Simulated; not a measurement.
Crystal: NaBi.

```
Bi Na
1.0
     3.40520    0.00000    0.00000
     0.00000    3.40520    0.00000
     0.00000    0.00000    4.86714
Bi Na
1 1
Direct
  0.00000 0.00000 0.00000
  0.50000 0.50000 0.50000
```

The cell is a database's computed one.

- Program: an electronic-structure code
- Task: relaxation of cell and atoms
- Functional: PBEsol
- Dispersion: D4
- Potentials or basis: built-in PAW
- Cutoff: 420 eV (not typed: the program's choice for these potentials)
- k mesh: 8 × 8 × 6
- Occupations: fermi-dirac, width 0.05 eV
- Spin: no spin polarisation

At the start: volume 28.22 Å³/atom.

Question: Where does the relaxation end?

Answer: It ends after 5 steps and the volume is 27.04 Å³/atom (-4.2 %); space group P4/mmm (No. 123, to 0.05 Å).

Step by step:
| step | energy change (eV) | largest force (eV/Å) | volume (Å³) |
| --- | --- | --- | --- |
| 1 | 0.0000 | 0.0000 | 56.44 |
| 2 | -0.0097 | 0.0000 | 54.62 |
| 3 | -0.0104 | 0.0000 | 54.07 |
| 4 | -0.0104 | 0.0000 | 54.07 |
| 5 | -0.0102 | 0.0000 | 54.07 |

Final structure:
```yaml
crystal:
  lattice:
    - [3.36161, 0.00000, 0.00000]
    - [0.00000, 3.36161, 0.00000]
    - [0.00000, 0.00000, 4.78487]
  atoms:
    - { symbol: Bi, position: [0.00000, 0.00000, 0.00000] }
    - { symbol: Na, position: [0.50000, 0.50000, 0.50000] }
```

Caveat: the plane-wave basis is chosen anew once the cell has moved, so the energies of steps on either side of that aren't comparable; pairwise dispersion overbinds metals, which lowers pressure and volume; the PAW data sets come from PBE, with cores solved anew for the run's functional, which leaves a small shift of forces and pressure.

Time and hardware: the PBEsol+D4 cell relaxation behind this (2 atoms in its input) took 3.5 s of wall time on 2 threads of Intel Xeon Platinum 8581C (Emerald Rapids), with a peak memory of 0.43 GiB. Command: `dft run input.yaml --threads 2 --pin off --max-ram 5120MiB --backend cpu --events-out ev --progress --plain --runs-dir out`. The host was shared with other jobs. The program was a development build.
